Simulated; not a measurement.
HgPt:

```
CELL_PARAMETERS angstrom
2.97100 0.00000 0.00000
0.00000 2.97100 0.00000
0.00000 0.00000 3.82500
ATOMIC_POSITIONS crystal
Hg 0.00000 0.00000 0.00000
Pt 0.50000 0.50000 0.50000
```

| Item | Value |
| --- | --- |
| Program | unnamed code |
| Task | relaxation of cell and atoms |
| Functional | PBEsol |
| Dispersion | D3(BJ) |
| Potentials or basis | built-in PAW |
| Cutoff | 420 eV (not typed: the program's choice for these potentials) |
| k mesh | 9 × 9 × 7 |
| Occupations | fermi-dirac, width 0.05 eV |
| Spin | no spin polarisation |

At the start: volume 16.88 Å³/atom.

Task: Where does the relaxation end?

Result: It ends after 4 steps and the volume is 16.62 Å³/atom (-1.6 %); space group P4/mmm (No. 123, to 0.05 Å).

The path:
| step | energy change (eV) | largest force (eV/Å) | volume (Å³) |
| --- | --- | --- | --- |
| 1 | 0.0000 | 0.0000 | 33.76 |
| 2 | -0.0052 | 0.0000 | 33.28 |
| 3 | -0.0053 | 0.0000 | 33.24 |
| 4 | -0.0051 | 0.0000 | 33.24 |

Final structure:
```
Hg Pt
1.0
     2.95280    0.00000    0.00000
     0.00000    2.95280    0.00000
     0.00000    0.00000    3.81184
Hg Pt
1 1
Direct
  0.00000 0.00000 0.00000
  0.50000 0.50000 0.50000
```

Caveat: the plane-wave basis is chosen anew once the cell has moved, so the energies of steps on either side of that aren't comparable; pairwise dispersion overbinds metals, which lowers pressure and volume; the PAW data sets come from PBE, with cores solved anew for the run's functional, which leaves a small shift of forces and pressure.

Run time: the PBEsol+D3(BJ) cell relaxation behind this (2 atoms in its input) took 11 s on 2 threads of Arm Neoverse N1, with a peak memory of 0.34 GiB. Launch command: `dft run input.yaml --threads 2 --pin off --max-ram 5632MiB --backend cpu --events-out ev --progress --plain --runs-dir out`. The host was shared, so the time is rough. The program was a development build.
